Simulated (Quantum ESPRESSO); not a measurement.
## TaSe2 under changes of volume

One of the cells (23.469 Å³/atom); the others are scaled copies at fixed shape and fractional positions:

```
Ta Se
1.0
     3.50985    0.00000    0.00000
    -1.75492    3.03962    0.00000
     0.00000    0.00000    6.59960
Ta Se
1 2
Direct
  0.00000 0.00000 0.00000
  0.33333 0.66667 0.24661
  0.66667 0.33333 0.75339
```

The cell is a database's computed one.

- Program: Quantum ESPRESSO 7.5
- Functional: PBEsol
- Potentials or basis: GBRV 1.5 PBEsol
- Cutoff: 762 eV
- Density cutoff: 6095 eV
- k mesh: 9 × 9 × 4
- Occupations: fermi-dirac, width 0.05 eV
- Spin: no spin polarisation

```tsv
volume (Å³/atom)	energy over the lowest point (meV/atom)	pressure (GPa)
22.061	10.20	4.2
22.531	1.59	1.7
23.000	0.00	-0.6
23.469	?	?
23.939	15.14	-4.5
24.408	30.66	-6.1
24.878	50.78	-7.6
```

Q: What does the run at 23.469 Å³/atom give?

A: Energy over the lowest point 4.73 meV/atom; pressure -2.6 GPa.

Worked out: A Birch-Murnaghan fit of order 3 (a polynomial in V^(-2/3)) to the other rows has its minimum at 22.88 Å³/atom with B0 = V·E''(V) = 108 GPa and B' = 4.2 at fixed shape and positions, which overstates the stiffness. It gives 4.73 meV/atom at 23.469 Å³/atom, against the run's 4.73, and -dE/dV = -2.6 GPa, against -2.6.

Energies are extrapolated to zero smearing.

Caveats: this functional lacks dispersion, which binds the layers, so the pressure and a relaxed spacing across them are unreliable.

Cost: 7 timed runs behind this (PBEsol single point; inputs of 3 atoms) took 35 to 47 s of wall time each (median 37 s), on 2 MPI ranks of Intel Xeon Platinum 8488C (Sapphire Rapids). Launch command: `OMP_NUM_THREADS=1 mpirun -n 2 pw.x -nk 2 -in pw.in > pw.out`. The hosts were shared with other jobs.
